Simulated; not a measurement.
**Lattice dynamics at Γ of BaSrO₂ (R-3m)**

Perturbation theory with PBEsol in a PAW code on the PBEsol cell, ground state and force constants on a 6×6×6 mesh. The values are computed, spin-unpolarised, and not measurements.

The symmetry is R-3m (No. 166, trigonal); a = 3.744 Å, c = 18.459 Å in the conventional setting, 18.68 Å³ an atom. Around Ba lie 6 O at 2.71 Å; around Sr lie 6 O at 2.60 Å; around O lie 3 Sr at 2.60 Å and 3 Ba at 2.71 Å.

```
Ba Sr O
1.0
     1.87222    1.08092    6.15302
    -1.87222    1.08092    6.15302
     0.00000   -2.16185    6.15302
Ba Sr O
1 1 2
Direct
  0.00000 0.00000 0.00000
  0.50000 0.50000 0.50000
  0.75500 0.75500 0.75500
  0.24500 0.24500 0.24500
```

Optical modes without the longitudinal term:
```
ω (cm⁻¹)  degeneracy  IR intensity, summed over the level ((D/Å)²/amu)
      75           2                                              2.05
     143           1                                             21.28
     148           2                                             43.28
     198           1                                              1.90
     238           2                                              0.00
     403           1                                              0.00
```

The zone-centre optical frequencies run from 75 to 403 cm⁻¹, none imaginary (the rest of the zone wasn't tested). With the long-range field the highest mode reaches 428 cm⁻¹. Of the real levels 4 are infrared active, the strongest at 148 cm⁻¹.

The electronic dielectric tensor ε∞ is 4.13 along x and y, 4.12 along z. With the ions relaxed, ε⁰ is 37.6 along x and y, 35.3 along z. Born charges, averaged over directions: Ba +2.76, Sr +2.50, O -2.63 e.

For comparison, on the r2SCAN cell the mean ε∞ is 3.74 with r2SCAN (ground state on 6×6×6; least gap 3.03 eV), 4.04 with PBE (ground state on 6×6×6; least gap 2.65 eV).

The runs are scalar-relativistic, without spin-orbit coupling.

The PAW potentials are those of the set soft_1; totals can't be set beside those of other sets.

Run times: 8 timed runs behind this took 13 s to 5.7 min of wall time each (median 58 s), on 2 threads of Arm Neoverse N1. Of these: PBE band structure (4 atoms), 13 s; r2SCAN single point (4 atoms), 18 s; PBE relaxation (4 atoms), 32 s; PBEsol relaxation (4 atoms), 57 s; r2SCAN relaxation (4 atoms), 60 s; PBEsol phonon run, 3.4 min. Launch command: `dft run input.yaml --threads 2 --pin off --max-ram 2211MiB --backend cpu --events-out ev --progress --plain --runs-dir out`. This isn't a like-for-like benchmark. The hosts were shared, and the program was a development build.
